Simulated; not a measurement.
Crystal: EuGe2.

```
CELL_PARAMETERS angstrom
4.35825 0.00000 0.00000
-2.17913 3.77436 0.00000
0.00000 0.00000 4.29063
ATOMIC_POSITIONS crystal
Eu 0.00000 0.00000 0.00000
Ge 0.33333 0.66667 0.48427
Ge 0.66667 0.33333 0.51573
```

The cell comes from a database or a generator and needn't be the stable form of this composition.

Base run:

| Quantity | Value |
| --- | --- |
| Program | unnamed code |
| Functional | PBE |
| Potentials or basis | built-in PAW |
| Cutoff | 420 eV (not typed: the program's choice for these potentials) |
| k mesh | 7 × 7 × 6 |
| Occupations | gaussian, width 0.05 eV |
| Spin | collinear spin, ferromagnetic start |
| Starting moments | [7.0, 0.0, 0.0] μB |

Its results: band gap on the k mesh none (metal or under the smearing width); pressure 0.6 GPa; net moment 6.92 μB per cell; site moments Eu +6.73; Ge -0.01 μB.

The run is repeated on the same cell with these changes: functional from PBE to RPBE; occupations from gaussian, width 0.05 eV to gaussian, width 0.1 eV. What comes out?

Band gap on the k mesh none (metal or under the smearing width); pressure 2.6 GPa; net moment 6.93 μB per cell; site moments Eu +6.74; Ge -0.01 μB.

Caveats: spin-orbit coupling is left out, which moves the levels of the heavy elements; without U or exact exchange the f levels are misplaced, which can close gaps and shift moments and volumes; the PAW data sets come from PBE, with cores solved anew for the run's functional, which leaves a small shift of forces and pressure (some runs).

Wall-clock times with 3 atoms in the input: PBE single point, 8.5 s; RPBE single point, 9.3 s. They ran on 2 threads of Arm Neoverse V2. Launch command: `dft run input.yaml --threads 2 --pin off --max-ram 5632MiB --backend cpu --events-out ev --progress --plain --runs-dir out`. The times give a sense of scale, and aren't a controlled comparison. The hosts were shared, so the times are rough. The program was a development build.
